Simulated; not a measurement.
**Zone-centre modes in Sr2YTaO6**

Computed with an electronic-structure code, DFT PBE, scalar-relativistic, plane waves, PAW. Cutoff 420 eV, Γ-centred 6×6×6 k-points, Gaussian smearing of 0.05 eV. Spin–orbit coupling is left out, which can shift energies with elements as heavy as these. No spin polarisation.

The starting cell (relaxed at this level; it needn't be the usual structure):

```yaml
crystal:
  lattice:
    - [-2.91994, 2.91994, 4.22720]
    - [2.91994, -2.91994, 4.22720]
    - [2.91994, 2.91994, -4.22720]
  atoms:
    - { symbol: Sr, position: [0.75000, 0.25000, 0.50000] }
    - { symbol: Sr, position: [0.25000, 0.75000, 0.50000] }
    - { symbol: Y, position: [0.00000, 0.00000, 0.00000] }
    - { symbol: Ta, position: [0.50000, 0.50000, 0.00000] }
    - { symbol: O, position: [0.73708, 0.73708, 0.00000] }
    - { symbol: O, position: [0.26292, 0.26292, 0.00000] }
    - { symbol: O, position: [0.20284, 0.67263, 0.87547] }
    - { symbol: O, position: [0.79716, 0.32737, 0.12453] }
    - { symbol: O, position: [0.32737, 0.20284, 0.53021] }
    - { symbol: O, position: [0.67263, 0.79716, 0.46979] }
```

Harmonic modes by finite displacements of 0.02 Å, without the LO–TO term.

(1) At this geometry, is the structure stable against these modes?

(2) List the wavenumbers in cm⁻¹.

Answers

(1) No: 2 modes are unstable, the strongest at 97i cm⁻¹.

(2) 97i, 97i, 0, 0, 0, 77, 77, 120, 120, 126, 134, 181, 181, 208, 208, 222, 240, 255, 262, 274, 274, 378, 378, 409, 501, 501, 540, 554, 564, 789.

Cost: 1 run of about 12 core-minutes, on Arm Neoverse V1 (shared hosts).